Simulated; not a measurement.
**One structure, 4 elements: LiBr, KBr, RbBr, CsBr**

Plane-wave DFT with scalar-relativistic PAW potentials, cutoff 420 eV, Γ-centred meshes chosen by cell and gap, Gaussian smearing with energies taken to zero width. Every cell was relaxed (cell and atoms) in a run of its own, within the symmetry of its start. Functional: PBE.

All members share space group Pm-3m and the same sites; only the element on one set of sites changes (Li, K, Rb, Cs). Members needn't be the stable form of their composition. Energies over the elements, where given, are against the elements' standard states in the same functional (H₂, N₂, O₂ and halogens uncorrected, Hg as a solid). The first member:

Space group Pm-3m (No. 221). a = 3.523 Å, b = 3.523 Å, c = 3.523 Å, α = 90.00°, β = 90.00°, γ = 90.00°
```
atom site symmetry x y z
  Li    1b m-3m  0.5000  0.5000  0.5000
  Br    1a m-3m  0.0000  0.0000  0.0000
```

| compound | V (Å³/atom) | a (Å) | gap on mesh (eV) | energy over elements (eV/atom) |
| --- | --- | --- | --- | --- |
| LiBr | 21.87 | 3.523 | 3.06 | -1.273 |
| KBr | 33.06 | 4.043 | 3.86 | -1.696 |
| CsBr | 42.20 | 4.387 | 4.26 | -1.769 |

Problem. Predict the member with Rb.

Solution. V (Å³/atom) 36.86, a (Å) 4.193, gap on mesh (eV) 3.93, energy over elements (eV/atom) -1.715. Interpolating linearly in period between K and Cs would give 37.63 Å³/atom (2.1 % too large) and a gap of 4.06 eV, with -1.733 eV/atom over the elements. Over the whole series the volume grows at each step down the group; the gap widens; binding against the elements strengthens.

Spin-orbit coupling is left out, which matters for the bands of heavy elements.

Run times: 9 timed runs behind this took 1.4 to 11 s of wall time each (median 4.4 s), on 1 to 2 threads of various Arm Neoverse and Intel Xeon processors (where recorded). Some hosts were shared with other jobs. The program was a development build.
